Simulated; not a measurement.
# SrTaNO2: normal modes, part 2 of 3

This session takes SrTaNO2 and sets out to relax the cell and compute the harmonic modes.

DFT PBEsol, scalar-relativistic, plane waves, PAW.

## 3. Relaxing cell and atoms

Contents of input.yaml:

```yaml
crystal:
  lattice:
    - [-2.838246, 2.838246, 4.1263]
    - [2.838246, -2.838246, 4.1263]
    - [2.838246, 2.838246, -4.1263]
  atoms:
    - { symbol: Sr, position: [0.75, 0.25, 0.5] }
    - { symbol: Sr, position: [0.25, 0.75, 0.5] }
    - { symbol: Ta, position: [0.5, 0.5, 0.0] }
    - { symbol: Ta, position: [0.0, 0.0, 0.0] }
    - { symbol: "N", position: [0.75, 0.75, 0.0] }
    - { symbol: "N", position: [0.25, 0.25, 0.0] }
    - { symbol: O, position: [0.7945725, 0.2945725, 0.089145] }
    - { symbol: O, position: [0.2945725, 0.2054275, 0.5] }
    - { symbol: O, position: [0.2054275, 0.7054275, 0.910855] }
    - { symbol: O, position: [0.7054275, 0.7945725, 0.5] }
basis:
  ecutwfc: 420
kpoints:
  mp_grid: { grid: [8, 8, 8] }
hamiltonian:
  xc: pbesol
scf:
  occupations: { method: gaussian, width: 0.02 }
output:
  forces: true
  stress: true
  eigenvalues: true
relax:
  adjacent_minimum: "off"
  f_tol: 0.005
  max_steps: 80
  cell: { stress_tol: 0.05 }
```

The run is started by

```sh
$ dft run input.yaml --threads 2 --pin off --max-ram 5120MiB --backend cpu --events-out ev --progress --plain --runs-dir out
```

The log of the run:

```text
Warning: RAYON_NUM_THREADS=2 ignored (pool sized by the plan → 2); use --threads N
Engine: dft, aarch64-unknown-linux-gnu
Pseudopotentials: kind: paw
Pseudopotential: Sr, paw, valence charge 10, recommended cutoff 420 eV (normal), Sr.paw
Pseudopotential: Ta, paw, valence charge 13, recommended cutoff 420 eV (normal), Ta.paw
Pseudopotential: N, paw, valence charge 5, recommended cutoff 420 eV (normal), N.paw
Pseudopotential: O, paw, valence charge 6, recommended cutoff 420 eV (normal), O.paw
Functional definition: PBEsol
  exchange = pbesol_x
  correlation = pbesol_c
Crystal: 10 atoms, lattice volume = 132.960 Å³
Basis set: ecut = 420 eV, 2653 PW (Γ), exchange–correlation on 80×80×80 points (8 copies of the dense FFT grid, shifted against one another)
Bands: 50, of which v1, the nominal top of the filled ones, is band 40 counted from 1 (39 counted from 0)
Symmetry: 16 space group operations
Space group: I4/mcm (ITA 140), of the structure as read, at distance tolerance 5.1e-5 Å
k-points: 59 of 512
Non-local potential: Sr, projectors of the file, l = 0: 3, l = 1: 2, l = 2: 2
Non-local potential: Ta, projectors of the file, l = 0: 3, l = 1: 2, l = 2: 2, l = 3: 1
Non-local potential: N, projectors of the file, l = 0: 2, l = 1: 2, l = 2: 1
Non-local potential: O, projectors of the file, l = 0: 2, l = 1: 2, l = 2: 1
PAW form: soft (Blöchl's): semilocal exchange-correlation on the pseudo side does not see the compensation charge
PAW frozen core: Sr, regenerated for the run's functional, and the local potential with it (the file was generated under x = pbe(κ = 0.804, μ = 0.2195149727645171), c = pbe(β = 0.06672455060314922))
PAW frozen core: Ta, regenerated for the run's functional, and the local potential with it (the file was generated under x = pbe(κ = 0.804, μ = 0.2195149727645171), c = pbe(β = 0.06672455060314922))
PAW frozen core: N, regenerated for the run's functional, and the local potential with it (the file was generated under x = pbe(κ = 0.804, μ = 0.2195149727645171), c = pbe(β = 0.06672455060314922))
PAW frozen core: O, regenerated for the run's functional, and the local potential with it (the file was generated under x = pbe(κ = 0.804, μ = 0.2195149727645171), c = pbe(β = 0.06672455060314922))
PAW one-centre angular grid: Sr, 110 points (default); XC on 64 Gauss nodes
PAW one-centre angular grid: Ta, 590 points (default); XC on 64 Gauss nodes
PAW one-centre angular grid: N, 110 points (default); XC on 64 Gauss nodes
PAW one-centre angular grid: O, 110 points (default); XC on 64 Gauss nodes
Initial density: superposition of atomic densities (neutral atoms: chi_scale 0, normalization atom), corrected by the library's trained network
Initial wavefunctions: pseudopotential atomic-orbital guess
Functional: x = pbesol(κ = 0.804, μ = 0.12345679012345678), c = pbesol(β = 0.046)
SCF iter   1: F=—  HF=-29612.051544 eV  |F-HF|=—  |Δ(HF+E_count)|=         —  Δρ=1.43e-2  dr2=2.33e-1  ethr=1.77e-3  ⟨swp⟩=9.3  Hψ=15066  notcnv=0  defer=13
preconditioner: auto → Resta (q_TF=auto, 2.507 Å⁻¹)  ε∞=4.9  [insulator: Δε(μ)=0.642 eV  Ē_g=12.656 eV  σ=0.020 eV  W_gap=1.00  n_scr=26 (ndim 8)  ℏωp=24.9 eV  f_vac=0.000  D(μ)=0.00/eV (n_scr^D=0)  ε∞_Penn≈4.9]
SCF iter   2: F=—  HF=-29611.999021 eV  |F-HF|=—  |Δ(HF+E_count)|=   5.25e-2  Δρ=3.59e-3  dr2=1.83e-2  ethr=2.91e-4  ⟨swp⟩=2.0  Hψ=4805  notcnv=0  defer=265
SCF iter   3: F=—  HF=-29611.994960 eV  |F-HF|=—  |Δ(HF+E_count)|=   4.06e-3  Δρ=1.01e-3  dr2=1.18e-3  ethr=2.28e-5  ⟨swp⟩=2.2  Hψ=4125  notcnv=0  defer=267
SCF iter   4: F=—  HF=-29611.994819 eV  |F-HF|=—  |Δ(HF+E_count)|=   1.41e-4  Δρ=1.53e-4  dr2=3.26e-5  ethr=1.47e-6  ⟨swp⟩=2.0  Hψ=3657  notcnv=0  defer=267
SCF iter   5: F=—  HF=-29611.994832 eV  |F-HF|=—  |Δ(HF+E_count)|=   1.35e-5  Δρ=4.20e-5  dr2=3.29e-6  ethr=4.08e-8  ⟨swp⟩=2.1  Hψ=3990  notcnv=0  defer=267
SCF iter   6: F=—  HF=-29611.994833 eV  |F-HF|=—  |Δ(HF+E_count)|=   4.54e-7  Δρ=9.57e-6  dr2=1.01e-7  ethr=4.11e-9  ⟨swp⟩=2.0  Hψ=4225  notcnv=0  defer=267
SCF iter   7: F=-29611.994833 eV  HF=-29611.994833 eV  |F-HF|=1.79e-9  |Δ(HF+E_count)|=   2.29e-8  Δρ=2.15e-6  dr2=6.70e-9  ethr=1.25e-10  ⟨swp⟩=13.1  Hψ=14786  notcnv=0
SCF 1 converged in 7 iterations: F = -29611.994833 eV  dr2 = 6.70e-9
relax step   1: F+E_penalty+E_count = -29611.99483276 eV  Δ(F+E_penalty+E_count) = +0.000e0 eV  max|allowed force component| = 9.046e-3 eV/Å  Δτ_max = 0.0000 Å  P = -6.726 GPa  Ω = 132.960 Å³  (7 SCF iters, dr2 threshold 1.00e-7 eV, accepted)
Crystal: 10 atoms, lattice volume = 125.981 Å³
Basis set: ecut = 420 eV, 2469 PW (Γ), exchange–correlation on 80×80×80 points (8 copies of the dense FFT grid, shifted against one another)
Initial density: handed on by an earlier stage of this run
Initial wavefunctions: those handed on with the density
iter 1 solved again at ethr=1.19e-4 eV; its pass at ethr=3.10e-3 eV (dr2=9.51e-2 eV) is discarded
SCF iter   1: F=—  HF=-29612.124642 eV  |F-HF|=—  |Δ(HF+E_count)|=         —  Δρ=8.47e-3  dr2=9.65e-2  ethr=1.19e-4  ⟨swp⟩=3.5  Hψ=13930  notcnv=0
preconditioner: auto → Resta (q_TF=auto, 2.529 Å⁻¹)  ε∞=4.9  [insulator: Δε(μ)=0.939 eV  Ē_g=13.035 eV  σ=0.020 eV  W_gap=1.00  n_scr=26 (ndim 8)  ℏωp=25.6 eV  f_vac=0.000  D(μ)=0.00/eV (n_scr^D=0)  ε∞_Penn≈4.9]
SCF iter   2: F=—  HF=-29612.105497 eV  |F-HF|=—  |Δ(HF+E_count)|=   1.91e-2  Δρ=3.52e-3  dr2=1.13e-2  ethr=1.19e-4  ⟨swp⟩=2.9  Hψ=4914  notcnv=0
SCF iter   3: F=—  HF=-29612.103641 eV  |F-HF|=—  |Δ(HF+E_count)|=   1.86e-3  Δρ=1.76e-3  dr2=3.62e-3  ethr=1.41e-5  ⟨swp⟩=2.0  Hψ=4633  notcnv=0  defer=81
SCF iter   4: F=—  HF=-29612.103086 eV  |F-HF|=—  |Δ(HF+E_count)|=   5.55e-4  Δρ=8.59e-4  dr2=8.19e-4  ethr=4.53e-6  ⟨swp⟩=1.0  Hψ=2817  notcnv=0  defer=81
SCF iter   5: F=—  HF=-29612.102942 eV  |F-HF|=—  |Δ(HF+E_count)|=   1.44e-4  Δρ=1.95e-4  dr2=5.50e-5  ethr=1.02e-6  ⟨swp⟩=2.8  Hψ=5524  notcnv=0  defer=81
SCF iter   6: F=—  HF=-29612.102935 eV  |F-HF|=—  |Δ(HF+E_count)|=   7.70e-6  Δρ=4.69e-5  dr2=2.29e-6  ethr=6.88e-8  ⟨swp⟩=2.1  Hψ=4109  notcnv=0  defer=81
SCF iter   7: F=-29612.102935 eV  HF=-29612.102935 eV  |F-HF|=7.10e-9  |Δ(HF+E_count)|=   2.67e-7  Δρ=8.74e-6  dr2=1.37e-7  ethr=1.25e-9  ⟨swp⟩=9.6  Hψ=14292  notcnv=0
SCF 2 converged in 7 iterations: F = -29612.102935 eV  dr2 = 1.37e-7
relax step   2: F+E_penalty+E_count = -29612.10293490 eV  Δ(F+E_penalty+E_count) = -1.081e-1 eV  max|allowed force component| = 6.172e-2 eV/Å  Δτ_max = 0.0417 Å  P = +3.778 GPa  Ω = 125.981 Å³  energy of the carried Pulay correction = +2.384e-2 eV  (7 SCF iters, dr2 threshold 1.00e-6 eV, accepted)
Crystal: 10 atoms, lattice volume = 128.125 Å³
Basis set: ecut = 420 eV, 2509 PW (Γ), exchange–correlation on 80×80×80 points (8 copies of the dense FFT grid, shifted against one another)
iter 1 solved again at ethr=1.58e-5 eV; its pass at ethr=3.10e-3 eV (dr2=1.26e-2 eV) is discarded
SCF iter   1: F=—  HF=-29612.124173 eV  |F-HF|=—  |Δ(HF+E_count)|=         —  Δρ=2.99e-3  dr2=1.32e-2  ethr=1.58e-5  ⟨swp⟩=3.9  Hψ=13381  notcnv=0
preconditioner: auto → Resta (q_TF=auto, 2.522 Å⁻¹)  ε∞=4.9  [insulator: Δε(μ)=0.709 eV  Ē_g=12.908 eV  σ=0.020 eV  W_gap=1.00  n_scr=26 (ndim 8)  ℏωp=25.4 eV  f_vac=0.000  D(μ)=0.00/eV (n_scr^D=0)  ε∞_Penn≈4.9]
SCF iter   2: F=—  HF=-29612.121418 eV  |F-HF|=—  |Δ(HF+E_count)|=   2.75e-3  Δρ=1.13e-3  dr2=1.38e-3  ethr=1.58e-5  ⟨swp⟩=2.5  Hψ=4785  notcnv=0
SCF iter   3: F=—  HF=-29612.121144 eV  |F-HF|=—  |Δ(HF+E_count)|=   2.74e-4  Δρ=5.09e-4  dr2=3.38e-4  ethr=1.72e-6  ⟨swp⟩=2.0  Hψ=4130  notcnv=0
SCF iter   4: F=—  HF=-29612.121071 eV  |F-HF|=—  |Δ(HF+E_count)|=   7.29e-5  Δρ=1.74e-4  dr2=4.20e-5  ethr=4.22e-7  ⟨swp⟩=2.9  Hψ=5330  notcnv=0
SCF iter   5: F=—  HF=-29612.121064 eV  |F-HF|=—  |Δ(HF+E_count)|=   7.24e-6  Δρ=6.27e-5  dr2=5.67e-6  ethr=5.25e-8  ⟨swp⟩=2.0  Hψ=4521  notcnv=0
SCF iter   6: F=-29612.121063 eV  HF=-29612.121063 eV  |F-HF|=1.98e-8  |Δ(HF+E_count)|=   1.10e-6  Δρ=1.35e-5  dr2=2.09e-7  ethr=1.25e-9  ⟨swp⟩=9.5  Hψ=15048  notcnv=0
SCF 3 converged in 6 iterations: F = -29612.121063 eV  dr2 = 2.09e-7
relax step   3: F+E_penalty+E_count = -29612.12106283 eV  Δ(F+E_penalty+E_count) = -1.813e-2 eV  max|allowed force component| = 2.415e-2 eV/Å  Δτ_max = 0.0004 Å  P = -0.025 GPa  Ω = 128.125 Å³  energy of the carried Pulay correction = +1.638e-2 eV  (6 SCF iters, dr2 threshold 1.00e-6 eV, accepted)
[... 9 lines left out ...]
relax step   4: F+E_penalty+E_count = -29612.12243912 eV  Δ(F+E_penalty+E_count) = -1.376e-3 eV  max|allowed force component| = 1.213e-2 eV/Å  Δτ_max = 0.0081 Å  P = -0.009 GPa  Ω = 128.018 Å³  energy of the carried Pulay correction = +1.675e-2 eV  (5 SCF iters, dr2 threshold 1.04e-7 eV, accepted)
[... 10 lines left out ...]
relax step   5: F+E_penalty+E_count = -29612.12297936 eV  Δ(F+E_penalty+E_count) = -5.402e-4 eV  max|allowed force component| = 3.872e-4 eV/Å  Δτ_max = 0.0069 Å  P = -0.005 GPa  Ω = 127.937 Å³  energy of the carried Pulay correction = +1.703e-2 eV  (6 SCF iters, dr2 threshold 9.19e-9 eV, accepted)
[... 10 lines left out ...]
relax step   6: F+E_penalty+E_count = -29612.10947529 eV  Δ(F+E_penalty+E_count) = +1.350e-2 eV  max|allowed force component| = 5.421e-4 eV/Å  Δτ_max = 0.0000 Å  P = -0.197 GPa  Ω = 127.937 Å³  stress off target by 2.40e-1 GPa  SCF on the basis re-selected at this cell (its energy is not comparable with the rows above)  (6 SCF iters)
[... 9 lines left out ...]
relax step   7: F+E_penalty+E_count = -29612.11003999 eV  Δ(F+E_penalty+E_count) = -5.647e-4 eV  max|allowed force component| = 1.506e-4 eV/Å  Δτ_max = 0.0016 Å  P = -0.001 GPa  Ω = 127.799 Å³  energy of the carried Pulay correction = +4.614e-4 eV  (4 SCF iters, dr2 threshold 1.44e-7 eV, accepted)
iter 1 solved again at ethr=4.02e-7 eV; its pass at ethr=3.10e-3 eV (dr2=3.22e-4 eV) is discarded
SCF iter   1: F=—  HF=-29612.109552 eV  |F-HF|=—  |Δ(HF+E_count)|=         —  Δρ=1.13e-5  dr2=7.53e-8  ethr=4.02e-7  ⟨swp⟩=4.2  Hψ=23273  notcnv=0
eigensolver tolerance schedule: the retry pair's looser diagonalisation over-reported the residual by 4268.35 of it (diagonalisation noise at 1.24 of the residual, at the tolerance the schedule requests for it); recorded, not acted on — ethr = c·dr2/N_el stays at c = 1.0e-1
preconditioner: auto → Resta (q_TF=auto, 2.523 Å⁻¹)  ε∞=4.9  [insulator: Δε(μ)=0.824 eV  Ē_g=12.912 eV  σ=0.020 eV  W_gap=1.00  n_scr=26 (ndim 8)  ℏωp=25.4 eV  f_vac=0.000  D(μ)=0.00/eV (n_scr^D=0)  ε∞_Penn≈4.9]
SCF iter   2: F=—  HF=-29612.109554 eV  |F-HF|=—  |Δ(HF+E_count)|=   1.32e-6  Δρ=6.56e-6  dr2=3.10e-8  ethr=9.42e-11  ⟨swp⟩=3.7  Hψ=7206  notcnv=0
SCF iter   3: F=—  HF=-29612.109554 eV  |F-HF|=—  |Δ(HF+E_count)|=   8.16e-9  Δρ=2.86e-6  dr2=8.32e-9  ethr=3.87e-11  ⟨swp⟩=2.1  Hψ=3721  notcnv=0
SCF iter   4: F=—  HF=-29612.109554 eV  |F-HF|=—  |Δ(HF+E_count)|=   1.19e-9  Δρ=1.10e-6  dr2=2.08e-9  ethr=1.04e-11  ⟨swp⟩=2.0  Hψ=4130  notcnv=0
SCF iter   5: F=—  HF=-29612.109554 eV  |F-HF|=—  |Δ(HF+E_count)|=  3.86e-10  Δρ=3.47e-7  dr2=1.47e-10  ethr=2.60e-12  ⟨swp⟩=2.0  Hψ=4129  notcnv=0
SCF iter   6: F=-29612.109554 eV  HF=-29612.109554 eV  |F-HF|=7.28e-12  |Δ(HF+E_count)|=  1.82e-11  Δρ=8.52e-8  dr2=9.10e-12  ethr=1.00e-12  ⟨swp⟩=6.6  Hψ=11697  notcnv=0
SCF 8 converged in 6 iterations: F = -29612.109554 eV  dr2 = 9.10e-12
relax step   8: F+E_penalty+E_count = -29612.10955377 eV  Δ(F+E_penalty+E_count) = +4.862e-4 eV  max|allowed force component| = 1.437e-4 eV/Å  Δτ_max = 0.0000 Å  P = -0.005 GPa  Ω = 127.799 Å³  stress off target by 5.17e-3 GPa  SCF on the basis re-selected at this cell (its energy is not comparable with the rows above)  (6 SCF iters)
basis re-selected at this cell: Δ(F+E_penalty+E_count) = +4.862e-4 eV, ΔP = -0.003 GPa vs the last step (what re-selecting the basis moved, of the pressure what is left beyond the Pulay correction that the steps carried, after the strain that the cell walked since its last selection, with what the two solves' SCF thresholds leave and, on support functions, any second-order correction that the steps lacked; it is no measure of the basis error at this ecutwfc). This SCF's stress stands 5.17e-3 GPa from its target on what of the cell is left free (relax.cell.stress_tol is 5.00e-2 GPa) and its largest allowed force component is 1.44e-4 eV/Å (relax.f_tol is 5.00e-3 eV/Å): within both
SCF converged after 6 iterations
Free energy (F): -29612.109554 eV
Harris-Foulkes:  -29612.109554 eV  (|F-HF|=7.28e-12)
Internal energy: -29612.109554 eV  (E = F + TS)
E sigma→0 (E₀):  -29612.109554 eV
Fermi energy:    12.507686 eV
--- Per-component energies (eV) ---
  E_band       = -378.960036
  E_kinetic    = 2183.450149
  E_local      = -4167.556714  (includes V_loc(G=0)·N_el)
  E_nonlocal   = 724.543462
  E_hartree    = 1317.967038
  E_xc         = -1190.922993
  E_vxc        = -1260.879567  (∫ρ·V_xc dr)
  E_paw        = -22688.169843  (= ΣΔE_a)
  E_vpaw       = -494.461731  (= ΣTr[D̂ρ^β])
  E_aug_tail   = 0.010271  (compensation charges beyond the density's cutoff)
  E_ewald      = -5792.324261
  E_core_change = 0.893337  (= ΣΔE_core)
  E_smearing   = -0.000000  (= −TS)
  E_closure    = -0.000000  (closes the sum)
  Σ components = -29612.109554   (vs F -29612.109554, Δ=0.00e0)
--- Forces (eV/Å), atoms counted from 1 ---
  atom   1  Sr    -0.00000000    -0.00000000     0.00000000
  atom   2  Sr    -0.00000000    -0.00000000     0.00000000
  atom   3  Ta     0.00000000    -0.00000000     0.00000000
  atom   4  Ta     0.00000000     0.00000000    -0.00000000
  atom   5  N      0.00000000    -0.00000000     0.00000000
  atom   6  N      0.00000000     0.00000000     0.00000000
  atom   7  O      0.00014372     0.00014372     0.00000000
  atom   8  O     -0.00014372     0.00014372     0.00000000
  atom   9  O     -0.00014372    -0.00014372     0.00000000
  atom  10  O      0.00014372    -0.00014372     0.00000000
  max |Σ_I F_I| component: 3.47e-18 eV/Å
--- Stress (GPa, compression-positive) ---
       -0.005172      -0.000000      -0.000000
       -0.000000      -0.005172      -0.000000
       -0.000000       0.000000      -0.003625
  P = ⅓ Tr σ = -0.0047 GPa (-0.047 kbar)
--- Band table (eV; the first three rows and the last of 59) ---
  k-point 0: bands = ["-56.3027", "-56.3012", "-23.0810", "-23.0810", "-22.9873", "-22.9873", "-22.6583", "-22.6306", "-21.4720", "-21.4190", "-7.0877", "-6.7850", "-5.7372", "-5.7372", "-3.8014", "-3.8014", "-3.6590", "-3.5160", "-3.4161", "-3.4161", "-1.0557", "0.3532", "5.0561", "5.1905", "6.0812", "7.0060", "7.0060", "7.2924", "7.9172", "7.9172", "8.3022", "8.8317", "9.2088", "9.3998", "9.3998", "11.2934", "11.2934", "11.6457", "11.6457", "12.0956", "12.9198", "13.0774", "13.0774", "15.5944", "16.1288", "16.3902", "17.2518", "17.2518", "17.4150", "17.4150"]
  k-point 1: bands = ["-56.3026", "-56.3013", "-23.0819", "-23.0666", "-23.0038", "-22.9867", "-22.6590", "-22.6300", "-21.4672", "-21.4215", "-7.0289", "-6.7186", "-5.9096", "-5.7858", "-3.8273", "-3.7517", "-3.6538", "-3.4724", "-3.4503", "-3.4188", "-0.9622", "0.4188", "5.0968", "5.5638", "6.1935", "6.8810", "7.1238", "7.2808", "7.4520", "7.9126", "8.2264", "8.6472", "9.0104", "9.1594", "9.2751", "11.1062", "11.3462", "11.3495", "11.5225", "12.0276", "13.0351", "13.3450", "13.4279", "15.6946", "16.3303", "16.8408", "17.2613", "17.2749", "17.3367", "17.3825"]
  k-point 2: bands = ["-56.3023", "-56.3015", "-23.0839", "-23.0429", "-23.0313", "-22.9853", "-22.6608", "-22.6284", "-21.4558", "-21.4275", "-6.9750", "-6.4713", "-6.2980", "-5.8735", "-3.8873", "-3.6430", "-3.6266", "-3.5904", "-3.4199", "-3.3008", "-0.7529", "0.5763", "5.0548", "6.3317", "6.5764", "6.6138", "6.6449", "7.2579", "7.4755", "7.8978", "8.0265", "8.3233", "8.3845", "8.7188", "9.1253", "10.5428", "10.7914", "11.2942", "11.4012", "11.9354", "12.9993", "14.1847", "14.2193", "15.4838", "16.9731", "17.0044", "17.1546", "17.3831", "17.6946", "18.1449"]
  k-point 58: bands = ["-56.3025", "-56.3014", "-23.0843", "-23.0843", "-22.9847", "-22.9847", "-22.6783", "-22.6220", "-21.4400", "-21.4344", "-7.4945", "-6.5314", "-5.9343", "-5.9343", "-3.5628", "-3.5016", "-3.5016", "-3.3525", "-3.3525", "-3.0900", "-1.0673", "0.1967", "5.1019", "5.1945", "5.2918", "7.1979", "7.1979", "7.2210", "7.6834", "7.6834", "8.0860", "8.5556", "9.3825", "9.3825", "9.5537", "9.6280", "9.6280", "11.1546", "11.1546", "11.5272", "13.1023", "15.3313", "15.3313", "15.5639", "16.8459", "16.8459", "17.0861", "18.0286", "18.1085", "18.2098"]
--- Relaxed structure (6 steps of the walk, 6 accepted, 2 SCFs on fresh bases) ---
  F+E_penalty+E_count = -29612.10955377 eV   max|allowed force component| = 1.437e-4 eV/Å   (the final SCF, on the basis selected at the relaxed cell)
  cell:  # Å, volume = 127.7986 Å³
    - [-2.7927659477721947, 2.7927659477721947, 4.096348603250879]
    - [2.7927659477721947, -2.7927659477721947, 4.096348603250879]
    - [2.7927659477721947, 2.7927659477721947, -4.096348603250879]
  atoms:
    - { symbol: Sr, position: [0.75, 0.25, 0.5] }
    - { symbol: Sr, position: [0.25, 0.75, 0.5] }
    - { symbol: Ta, position: [0.5, 0.5, -2.263333718069766e-19] }
    - { symbol: Ta, position: [-1.2032913437839149e-19, -1.0600423742858364e-19, -2.26333371806975e-19] }
    - { symbol: N, position: [0.75, 0.75, -2.263333718069757e-19] }
    - { symbol: N, position: [0.25, 0.25, -2.263333718069757e-19] }
    - { symbol: O, position: [0.801895253431326, 0.30189525343132595, 0.10379050686265182] }
    - { symbol: O, position: [0.30189525343132595, 0.19810474656867413, 0.5] }
    - { symbol: O, position: [0.1981047465686742, 0.6981047465686743, 0.8962094931373484] }
    - { symbol: O, position: [0.6981047465686739, 0.801895253431326, 0.5] }
```

Wall time 89 s (2 threads of Arm Neoverse V2, shared host); peak memory 0.61 GiB.

Step by step:

| step | E - E(step 1) (eV/cell) | largest force component (eV/Å) | pressure (GPa) | volume (Å³) |
| --- | --- | --- | --- | --- |
| 1 | 0.0000 | 0.0090 | -6.73 | 132.96 |
| 2 | -0.1081 | 0.0617 | 3.78 | 125.98 |
| 3 | -0.1262 | 0.0241 | -0.03 | 128.12 |
| 4 | -0.1276 | 0.0121 | -0.01 | 128.02 |
| 5 | -0.1281 | 0.0004 | 0.00 | 127.94 |
| 6 | -0.1146 | 0.0005 | -0.20 | 127.94 |
| 7 | -0.1152 | 0.0002 | 0.00 | 127.80 |
| 8 | -0.1147 | 0.0001 | 0.00 | 127.80 |

Step 1 is the start. Steps 6, 8 each repeat the geometry before them on a plane-wave basis chosen anew, so the energy can jump there without any move.

Lengths and angles in the start's conventional setting:

|  | before | after | change |
| --- | --- | --- | --- |
| a (Å) | 5.676 | 5.586 | -1.6 % |
| b (Å) | 5.676 | 5.586 | -1.6 % |
| c (Å) | 8.253 | 8.193 | -0.7 % |
| volume (Å³/atom) | 13.30 | 12.78 | -3.9 % |
| shortest distance (Å) | 2.039 | 2.017 | -1.1 % |
| space group (0.01 Å) | I4/mcm | I4/mcm | same |

Forces and stress were held to the start's 16 operations: a distortion of lower symmetry was not tested.

[end of part 2 of 3]
